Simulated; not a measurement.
# Ti2O: frozen-core PAW against all-electron methods

```xyz
3
Lattice="2.9194 0.0000 0.0000 -1.4597 2.5283 0.0000 0.0000 0.0000 4.7130" Properties=species:S:1:pos:R:3 pbc="T T T"
Ti    1.4597    0.8428    1.3137
Ti    0.0000    1.6855    3.3993
O     0.0000    0.0000    0.0000
```

Atom numbers follow the list: Ti1, Ti2, O3.

Conventional cell: a = 2.919 Å, b = 2.919 Å, c = 4.713 Å, α = 90.00°, β = 90.00°, γ = 120.00°. Ti (atom 1) is surrounded by 3 O at 2.14 Å. O (atom 3) is surrounded by 6 Ti at 2.14 Å.

The geometry is COD entry 1532773, unchecked; take it as a test cell.

All numbers are computed: DFT, PBE, PAW with the program's default frozen-core files, scalar-relativistic; DFT, PBE, all-electron PAW with datasets made for the crystal, scalar-relativistic; DFT, PBE, all-electron LAPW, scalar-relativistic.

For PAW: a Γ-centred 13×13×7 k mesh, Fermi–Dirac smearing of 0.05 eV, cutoff 420 eV, no spin polarisation. The crystal-made all-electron datasets (AE datasets) take a cutoff of 380 eV at this cell. LAPW targets a basis error of 1 meV/atom. The runs share mesh, smearing and spin set-up. Plane-wave (PAW) pressures include the program's estimate of the Pulay term.

Stress and pressure are positive in compression.

Levels count from the Fermi level.

| quantity | PAW | AE datasets | LAPW |
| --- | --- | --- | --- |
| pressure (GPa) | 11.91 | 11.90 | 11.90 |
| stress xx (GPa) | 9.92 | 9.92 | 9.92 |
| stress zz (GPa) | 15.89 | 15.86 | 15.86 |
| force on Ti1, z (eV/Å) | -1.093 | -1.096 | -1.096 |
| highest filled level at H (eV) | -0.898 | -0.897 | -0.897 |
| lowest empty level at H (eV) | 1.388 | 1.388 | 1.388 |
| highest filled level at Γ (eV) | -0.486 | -0.483 | -0.483 |
| lowest empty level at Γ (eV) | 0.338 | 0.337 | 0.337 |
| highest filled level at M (eV) | -0.523 | -0.523 | -0.523 |
| lowest empty level at M (eV) | 1.203 | 1.205 | 1.205 |

PAW's pressure differs from the LAPW value by about 0.01 GPa or less.

Run times: 3 timed runs behind this (inputs of 3 atoms) took 29 to 51 s of wall time each, on one thread (processor not recorded). Launch command: `dft run input.yaml --threads 1 --pin off --max-ram 3072MiB --backend cpu --events-out ev --progress --plain --runs-dir out`. The program was a development build.
